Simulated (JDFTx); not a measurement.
Set up this calculation in JDFTx 1.7.0 (patched build), as the native input.

```yaml
Task: band structure
Functional: LDA
Potentials_or_basis: PseudoDojo-SR-LDA-0.4.1-standard with smoothed tails
Cutoff: 952 eV
Density_cutoff: 7619 eV
k_mesh: 7 × 7 × 4
Occupations: fermi-dirac, width 0.05 eV
Spin: no spin polarisation
Band_ratio_of_the_Davidson_solver: 1.3
Local_potential_set_to_-Z/r_beyond: 6 bohr
Bands: 25
Density_cutoff_over_wavefunction_cutoff: 8
Max_SCF_steps: 30
SCF_threshold_on_the_energy: 1e-06 Ha
Solver_of_the_electrons: minimize
Further_solve_for_the_empty_bands: no
Start: density of an earlier self-consistent run, held fixed
Path: G-M-K-G-A-L-H-A-L-M-K-H
```

Crystal: InP.

```
CELL_PARAMETERS angstrom
4.16811 0.00000 0.00000
-2.08406 3.60969 0.00000
0.00000 0.00000 6.83999
ATOMIC_POSITIONS crystal
In 0.33333 0.66667 0.00020
In 0.66667 0.33333 0.50020
P 0.33333 0.66667 0.37480
P 0.66667 0.33333 0.87480
```

Measurements of this composition are mostly on another form, of space group No. 216.

The input as run:

bands.in

```
lattice \
    4.1681106533    -2.0840553266     0.0000000000 \
    0.0000000000     3.6096897115     0.0000000000 \
    0.0000000000     0.0000000000     6.8399900700
latt-scale 1.889726124626 1.889726124626 1.889726124626
coords-type Lattice
ion In     0.3333333333     0.6666666667     0.0001962500 1
ion In     0.6666666667     0.3333333333     0.5001962500 1
ion P      0.3333333333     0.6666666667     0.3748047500 1
ion P      0.6666666667     0.3333333333     0.8748047500 1

ion-species pseudo/In.upf
ion-species pseudo/P.upf
elec-cutoff 35 280
elec-ex-corr lda-PW
elec-smearing Fermi 0.0018374661
elec-n-bands 25
electronic-minimize nIterations 30 energyDiffThreshold 1e-06
davidson-band-ratio 1.3
forces-output-coords Cartesian
include path.kpoints
symmetries none
fix-electron-density run.$VAR

dump-name bands.$VAR
dump End Ecomponents EigStats BandEigs Kpoints Forces
```

path.kpoints

```
kpoint +0.0000000000 +0.0000000000 +0.0000000000 0.020000000000
kpoint +0.0833333333 +0.0000000000 +0.0000000000 0.020000000000
kpoint +0.1666666667 +0.0000000000 +0.0000000000 0.020000000000
kpoint +0.2500000000 +0.0000000000 +0.0000000000 0.020000000000
kpoint +0.3333333333 +0.0000000000 +0.0000000000 0.020000000000
kpoint +0.4166666667 +0.0000000000 +0.0000000000 0.020000000000
kpoint +0.5000000000 +0.0000000000 +0.0000000000 0.020000000000
kpoint +0.4444444444 +0.1111111111 +0.0000000000 0.020000000000
kpoint +0.3888888889 +0.2222222222 +0.0000000000 0.020000000000
kpoint +0.3333333333 +0.3333333333 +0.0000000000 0.020000000000
kpoint +0.2916666667 +0.2916666667 +0.0000000000 0.020000000000
kpoint +0.2500000000 +0.2500000000 +0.0000000000 0.020000000000
kpoint +0.2083333333 +0.2083333333 +0.0000000000 0.020000000000
kpoint +0.1666666667 +0.1666666667 +0.0000000000 0.020000000000
kpoint +0.1250000000 +0.1250000000 +0.0000000000 0.020000000000
kpoint +0.0833333333 +0.0833333333 +0.0000000000 0.020000000000
kpoint +0.0416666667 +0.0416666667 +0.0000000000 0.020000000000
kpoint +0.0000000000 +0.0000000000 +0.0000000000 0.020000000000
kpoint +0.0000000000 +0.0000000000 +0.1666666667 0.020000000000
kpoint +0.0000000000 +0.0000000000 +0.3333333333 0.020000000000
kpoint +0.0000000000 +0.0000000000 +0.5000000000 0.020000000000
kpoint +0.0714285714 +0.0000000000 +0.5000000000 0.020000000000
kpoint +0.1428571429 +0.0000000000 +0.5000000000 0.020000000000
kpoint +0.2142857143 +0.0000000000 +0.5000000000 0.020000000000
kpoint +0.2857142857 +0.0000000000 +0.5000000000 0.020000000000
kpoint +0.3571428571 +0.0000000000 +0.5000000000 0.020000000000
kpoint +0.4285714286 +0.0000000000 +0.5000000000 0.020000000000
kpoint +0.5000000000 +0.0000000000 +0.5000000000 0.020000000000
kpoint +0.4583333333 +0.0833333333 +0.5000000000 0.020000000000
kpoint +0.4166666667 +0.1666666667 +0.5000000000 0.020000000000
kpoint +0.3750000000 +0.2500000000 +0.5000000000 0.020000000000
kpoint +0.3333333333 +0.3333333333 +0.5000000000 0.020000000000
kpoint +0.2962962963 +0.2962962963 +0.5000000000 0.020000000000
kpoint +0.2592592593 +0.2592592593 +0.5000000000 0.020000000000
kpoint +0.2222222222 +0.2222222222 +0.5000000000 0.020000000000
kpoint +0.1851851852 +0.1851851852 +0.5000000000 0.020000000000
kpoint +0.1481481481 +0.1481481481 +0.5000000000 0.020000000000
kpoint +0.1111111111 +0.1111111111 +0.5000000000 0.020000000000
kpoint +0.0740740741 +0.0740740741 +0.5000000000 0.020000000000
kpoint +0.0370370370 +0.0370370370 +0.5000000000 0.020000000000
kpoint +0.0000000000 +0.0000000000 +0.5000000000 0.020000000000
kpoint +0.5000000000 +0.0000000000 +0.5000000000 0.020000000000
kpoint +0.5000000000 +0.0000000000 +0.3333333333 0.020000000000
kpoint +0.5000000000 +0.0000000000 +0.1666666667 0.020000000000
kpoint +0.5000000000 +0.0000000000 +0.0000000000 0.020000000000
kpoint +0.3333333333 +0.3333333333 +0.0000000000 0.020000000000
kpoint +0.3333333333 +0.3333333333 +0.1250000000 0.020000000000
kpoint +0.3333333333 +0.3333333333 +0.2500000000 0.020000000000
kpoint +0.3333333333 +0.3333333333 +0.3750000000 0.020000000000
kpoint +0.3333333333 +0.3333333333 +0.5000000000 0.020000000000
```

Potentials or basis: PseudoDojo-SR-LDA-0.4.1-standard with smoothed tails.

The run is started by

```sh
$ jdftx -c 1 -i bands.in -o bands.out
```

Results of the run:

```json
{
 "Band gap along the path": "0.42 eV, direct"
}
```

Caveat: spin-orbit coupling is left out, which moves the levels of the heavy elements.

Wall time 2.3 min on 1 thread of Arm Neoverse V1 (shared host), peak memory 0.22 GiB.
